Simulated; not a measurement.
## CdS: from pressures at one cell to lattice constants

```
Cd S
1.0
     0.00000    2.91000    2.91000
     2.91000    0.00000    2.91000
     2.91000    2.91000    0.00000
Cd S
1 1
Direct
  0.00000 0.00000 0.00000
  0.75000 0.75000 0.75000
```

The conventional cell has a = 5.820 Å, b = 5.820 Å, c = 5.820 Å, α = 90.00°, β = 90.00°, γ = 90.00°. Around Cd (atom 1) lie 4 S at 2.52 Å. Around S (atom 2) lie 4 Cd at 2.52 Å.

The cell is COD entry 1011260, as deposited and not checked against the literature; nothing was relaxed. It is an old determination, and later ones may differ.

All-electron LAPW, scalar-relativistic.

Settings: a Γ-centred 9×9×9 k mesh, Fermi–Dirac smearing of 0.03 eV, basis error target 0.5 meV/atom, no spin polarisation.

With PBE, a Birch–Murnaghan fit over five volumes gives V0 = 26.04 Å³/atom, B0 = 53.5 GPa and B0′ = 4.54. At the listed cell (24.64 Å³/atom) the functionals give these pressures:

```json
{"functional": "PBE", "P (GPa)": "3.33"}
{"functional": "LDA", "P (GPa)": "-2.05"}
{"functional": "PBEsol", "P (GPa)": "0.16"}
{"functional": "r²SCAN", "P (GPa)": "1.90"}
```

Taking the stiffness at this cell, B = B0 + B0′P = 68.6 GPa, to hold for all functionals, estimate each one's zero-pressure volume for this shape.

Murnaghan's form from the cell, V0 = V (1 − B0′P/B)^(−1/B0′), gives LDA 23.96, PBEsol 24.70, r²SCAN 25.38 Å³/atom, against 26.04 for PBE; in length, LDA -2.7 %, PBEsol -1.7 %, r²SCAN -0.8 % from PBE. Each functional's own stiffness differs, by 20 to 30 % at times, and the shifts of volume are uncertain by as much.

A second LDA run at V/V(cell) = 0.96 gives 0.58 GPa. Use both LDA points to improve its estimate.

The mean modulus over that step is −ΔP/Δln V = 64 GPa. A Murnaghan curve with the same B0′ through both points has B0 = 68 GPa and V0 = 23.85 Å³/atom, which replaces the first estimate of 23.96.

Cost: 9 timed runs behind this (inputs of 2 atoms) took 13 to 29 s of wall time each (median 18 s), on one thread of Arm Neoverse V1 or Arm Neoverse V2. Launch command: `dft run input.yaml --threads 1 --pin off --max-ram 2048MiB --backend cpu --events-out ev --progress --plain --runs-dir out`. The hosts were shared, so the times are rough. The program was a development build.
